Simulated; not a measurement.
Two states of VPbO₃

```yaml
crystal:
  lattice:
    - [3.78303, 0.00000, 4.62512]
    - [0.00000, 3.78303, 0.00000]
    - [3.78303, 0.00000, -4.62512]
  atoms:
    - { symbol: Pb, position: [0.00000, 0.00000, 0.00000] }
    - { symbol: Pb, position: [0.50000, 0.00000, 0.50000] }
    - { symbol: V, position: [0.03385, 0.50000, 0.46615] }
    - { symbol: V, position: [0.53385, 0.50000, 0.96615] }
    - { symbol: O, position: [0.35435, 0.50000, 0.14565] }
    - { symbol: O, position: [0.85435, 0.50000, 0.64565] }
    - { symbol: O, position: [0.09595, 0.00000, 0.40405] }
    - { symbol: O, position: [0.59595, 0.00000, 0.90405] }
    - { symbol: O, position: [0.34595, 0.50000, 0.65405] }
    - { symbol: O, position: [0.84595, 0.50000, 0.15405] }
```

Level: r2SCAN, with U_eff = 5.4 eV on V d (all-electron-ortho-atomic projectors); 500 eV; 3×5×3 Γ-centred mesh; fermi-dirac occupations (width 0.1 eV); the program, fixed geometry.

State A: V3 up, V4 down (collinear spin). State B: V3 up, V4 up (collinear spin).

Compare the two self-consistent states.

They are level within 1 meV an atom.

```json
{"state": "A", "free energy (meV/atom)": "0.0", "largest moment in a small sphere (μB)": "0.79", "net moment (μB/cell)": "0.00", "gap on mesh (eV)": "2.41", "pressure (GPa)": "4.4", "largest force (eV/Å)": "0.55"}
{"state": "B", "free energy (meV/atom)": "1.0", "largest moment in a small sphere (μB)": "0.80", "net moment (μB/cell)": "2.00", "gap on mesh (eV)": "2.15", "pressure (GPa)": "4.5", "largest force (eV/Å)": "0.55"}
```

Origin: a database entry at a rescaled volume. Caveats: no spin-orbit coupling, which can shift this gap by tenths of an eV; the mesh misses a band edge that the path finds; an odd or shifted mesh can miss the band edges, so this level's true gap may be smaller.

Of two timed runs behind this (inputs of 10 atoms), the shorter took 22 s of wall time and the longer 95 s, on 2 threads (processor not recorded). The program was a development build.
